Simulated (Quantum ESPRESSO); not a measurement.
The system is K2S.

```
CELL_PARAMETERS angstrom
0.00000 3.70694 3.70694
3.70694 0.00000 3.70694
3.70694 3.70694 0.00000
ATOMIC_POSITIONS crystal
K 0.25000 0.25000 0.25000
K 0.75000 0.75000 0.75000
S 0.00000 0.00000 0.00000
```

The cell is a database's computed one.

Base run:

```yaml
Program: Quantum ESPRESSO 7.5
Functional: WC
Potentials_or_basis: PseudoDojo 0.4.1 SR PBE standard
Cutoff: 1007 eV
Density_cutoff: 4027 eV
k_mesh: 4 × 4 × 4, shifted
Occupations: fermi-dirac, width 0.05 eV
Spin: no spin polarisation
```

Its results: pressure -0.5 GPa; electronic dielectric tensor (diagonal) 3.14.

Task: The run is repeated on the same cell with these changes: functional from WC to LDA; potentials or basis from PseudoDojo 0.4.1 SR PBE standard to PseudoDojo 0.4.1 SR LDA standard; cutoff from 1007 eV to 980 eV; density cutoff from 4027 eV to 3918 eV. What comes out?

Result: Pressure -1.8 GPa; electronic dielectric tensor (diagonal) 3.22.

Caveats: the potentials were made for another functional, which shifts forces and pressure (some runs).

Of two timed runs behind this (inputs of 3 atoms), the shorter took 3 min of wall time and the longer 5.8 min, on one thread of Intel Xeon Platinum 8375C (Ice Lake). The hosts were shared with other jobs, which can slow a run.
